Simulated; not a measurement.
Calculated with an electronic-structure code: Lu2Pd2Pb, settings compared

The input file (plane waves):

```yaml
crystal:
  lattice:
    - [7.7358, 0.0, 0.0]
    - [0.0, 7.7358, 0.0]
    - [0.0, 0.0, 3.579705]
  atoms:
    - { symbol: Pd, position: [0.3717, 0.8717, 0.0] }
    - { symbol: Pd, position: [0.1283, 0.3717, 0.0] }
    - { symbol: Pd, position: [0.6283, 0.1283, 0.0] }
    - { symbol: Pd, position: [0.8717, 0.6283, 0.0] }
    - { symbol: Lu, position: [0.1684, 0.6684, 0.5] }
    - { symbol: Lu, position: [0.3316, 0.1684, 0.5] }
    - { symbol: Lu, position: [0.8316, 0.3316, 0.5] }
    - { symbol: Lu, position: [0.6684, 0.8316, 0.5] }
    - { symbol: Pb, position: [0.0, 0.0, 0.0] }
    - { symbol: Pb, position: [0.5, 0.5, 0.0] }
  symmetry: { tolerance: 0.0003 }
kpoints:
  mp_grid: { grid: [3, 3, 5], shift: [0, 0, 0] }
magnetization:
  spin_polarized: false
scf:
  occupations: { method: fermi_dirac }
hamiltonian:
  pseudopotentials: { kind: paw }
  xc: pbe
basis:
  ecutwfc: 420
output:
  forces: true
  stress: true
  eigenvalues: true
```

The command:

```bash
dft run input.yaml --threads 1 --pin off --max-ram 2560MiB --backend cpu --events-out ev --progress --plain --runs-dir out
```

Origin of the cell: a database entry, scaled a little.

The smearing width isn't typed, so it takes its default of 0.1 eV.

Output of this run (shortened):

```
SCF iter   1: F=—  HF=-110641.678896 eV  Δρ=4.73e-3  dr2=1.85e-1  defer=8
SCF iter   2: F=—  HF=-110641.642716 eV  Δρ=3.12e-3  dr2=8.95e-2  defer=18
SCF iter   3: F=—  HF=-110641.622235 eV  Δρ=6.41e-4  dr2=6.05e-4  defer=18
SCF iter   4: F=—  HF=-110641.622356 eV  Δρ=3.15e-4  dr2=1.52e-4  defer=18
SCF iter   5: F=—  HF=-110641.622424 eV  Δρ=2.85e-4  dr2=1.10e-4  defer=18
SCF iter   6: F=—  HF=-110641.622291 eV  Δρ=5.89e-5  dr2=8.70e-6  defer=18
SCF iter   7: F=—  HF=-110641.622697 eV  Δρ=3.22e-5  dr2=1.51e-6  defer=18
SCF iter   8: F=—  HF=-110641.622697 eV  Δρ=7.71e-6  dr2=1.42e-7  defer=18
SCF iter   9: F=-110641.622697 eV  HF=-110641.622697 eV  Δρ=2.24e-6  dr2=1.11e-8
SCF 1 converged in 9 iterations: F = -110641.622697 eV  dr2 = 1.11e-8
SCF converged after 9 iterations
Free energy (F): -110641.622697 eV
Harris-Foulkes:  -110641.622697 eV  (|F-HF|=4.63e-9)
Internal energy: -110641.352858 eV  (E = F + TS)
E sigma→0 (E₀):  -110641.487777 eV
Entropy (-TS):   -0.269840 eV (-26.984 meV/atom)
Fermi energy:    16.558847 eV
--- Per-component energies (eV) ---
  E_band       = -507.663188
  E_kinetic    = 4325.762040
  E_local      = -36868.185028  (includes V_loc(G=0)·N_el)
  E_nonlocal   = 3869.927287
  E_hartree    = 15456.426621
  E_xc         = -1994.068177
  E_vxc        = -2152.124249  (∫ρ·V_xc dr)
  E_paw        = -65319.057618  (= ΣΔE_a)
  E_vpaw       = -595.893826  (= ΣTr[D̂ρ^β])
  E_aug_tail   = 0.001041  (compensation charges beyond the density's cutoff)
  E_ewald      = -30112.159023
  E_smearing   = -0.269840  (= −TS)
  Σ components = -110641.622697   (vs F -110641.622697, Δ=0.00e0)
--- Forces (eV/Å), atoms counted from 1 ---
  atom   1  Pd     0.050335     0.050335     0.000000
  atom   2  Pd    -0.050335     0.050335     0.000000
  atom   3  Pd    -0.050335    -0.050335     0.000000
[… 2 lines left out …]
  atom   6  Lu    -0.038428     0.038428     0.000000
  atom   7  Lu    -0.038428    -0.038428     0.000000
  atom   8  Lu     0.038428    -0.038428     0.000000
  atom   9  Pb     0.000000     0.000000     0.000000
  atom  10  Pb     0.000000    -0.000000     0.000000
  max |Σ_I F_I| component: 3.47e-17 eV/Å
--- Stress (GPa, compression-positive) ---
        2.137887       0.000000       0.000000
        0.000000       2.137887       0.000000
        0.000000       0.000000       2.248314
  P = ⅓ Tr σ = 2.1747 GPa (21.747 kbar)
```

The same input was run again with these changes:

1. `hamiltonian.xc` pbe → lda; `hamiltonian.hubbard` default → { sites: [{ species: Pd, l: d, u_eff: 5.0 }], double_counting: amf }
2. `hamiltonian.hubbard` default → { sites: [{ species: Pd, l: d, u_eff: 5.0 }], double_counting: amf }; `scf.initial_density.chi_scale` default → 0.3; `hamiltonian.xc` pbe → revpbe
3. `scf.occupations.method` fermi_dirac → gaussian; `scf.occupations.width` default → 0.005; `kpoints.mp_grid.grid` [3, 3, 5] → [4, 4, 8]; `scf.convergence.dr2_threshold` default → 1.0e-08
4. `crystal.atoms[0].symbol` Pd → pd; `scf.max_iter` default → 50

```tsv
run	end	SCF iterations	P (GPa)	max force component (eV/Å)	moment (μB)	ΔE(σ→0) (meV/atom)
base	converged	9	2.17	0.050	–	0
1	converged	13	-6.10	0.113	–	–
2	converged	13	4.23	0.049	–	–
3	converged	10	1.99	0.093	–	-38.69
4	input refused	0	–	–	–	–
```

Energies are compared only where functional, datasets, charge and starting cell are the same.

Caveats of the base run: no spin-orbit coupling, though heavy elements are present; the k mesh is coarse if the cell is a metal.

Run 2: forces of this functional can be a tenth off on datasets made under PBE.

Time of the base run: 25 s on 1 thread of Arm Neoverse V1 (shared host), peak memory 0.6 GiB, from the program's own first density.
